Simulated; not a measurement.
# Si₃Mo₅: Electric field gradients

The cell is a Materials Project structure (computed, not necessarily an observed phase), taken as it stands.

```
Si Mo
1.0
    -4.82302    4.82302    2.44856
     4.82302   -4.82302    2.44856
     4.82302    4.82302   -2.44856
Si Mo
6 10
Direct
  0.83278 0.66722 0.50000
  0.33278 0.83278 0.16557
  0.66722 0.16722 0.83443
  0.16722 0.33278 0.50000
  0.75000 0.75000 0.00000
  0.25000 0.25000 0.00000
  0.92306 0.22388 0.14694
  0.07694 0.77612 0.85306
  0.22388 0.07694 0.30082
  0.77612 0.92306 0.69918
  0.27612 0.57694 0.85306
  0.42306 0.27612 0.69918
  0.57694 0.72388 0.30082
  0.72388 0.42306 0.14694
  0.25000 0.75000 0.50000
  0.75000 0.25000 0.50000
```

Atom numbers follow the list; atoms alike are taken as one site, whose name carries the number of the first.

Computed with an electronic-structure code: DFT, PBE, plane waves and PAW (field gradients read without the response of the frozen cores, which leaves them typically 4 to 6 % off), scalar-relativistic, 420 eV cutoff, Γ-centred 8×8×8 k-points, Fermi–Dirac smearing 0.05 eV.

C_Q = eQV_zz/h, which is 24.18 MHz for Q = 1 b and V_zz = 10²¹ V/m²; η = (V_xx − V_yy)/V_zz. Directions are in the Cartesian axes of the cell vectors above, for the atom listed; none is given where the gradient is under 0.02 or η is above 0.95.

```csv
site,first atom,first shell,V_zz (10²¹ V/m²),η,"direction of V_zz (x, y, z)"
Si1,1,10 Mo at 2.53–2.80 Å,3.84,0.37,0.00 0.00 1.00
Si5,5,"2 Si at 2.45 Å, 8 Mo at 2.59 Å",3.18,0.00,0.00 0.00 1.00
Mo7,7,"6 Si at 2.53–2.80 Å, 9 Mo at 2.72–3.23 Å",4.05,0.89,0.00 0.00 1.00
Mo15,15,"10 Mo at 2.45–3.02 Å, 4 Si at 2.59 Å",1.11,0.00,0.00 0.00 1.00
```

An axis of threefold or higher order runs through Si5 and Mo15, so V_zz lies along it and η is zero.

The run finds no gap above 0.1 eV (a metal, or nearly one), so the gradients can move by 10 % or more with the k-mesh. Without spin–orbit coupling (the program notes it for Mo) the gradients can shift by some per cent, and by up to a factor of two, as the program warns.

The run took 44 s of wall time (43 s of CPU time) and 1.1 GiB at its peak, on 1 thread of Intel Xeon 6975P-C (Granite Rapids) (x86_64; 16 cores open to the job, memory cap 3.0 GiB, no GPU), a shared host with a load of 0.8 a core.
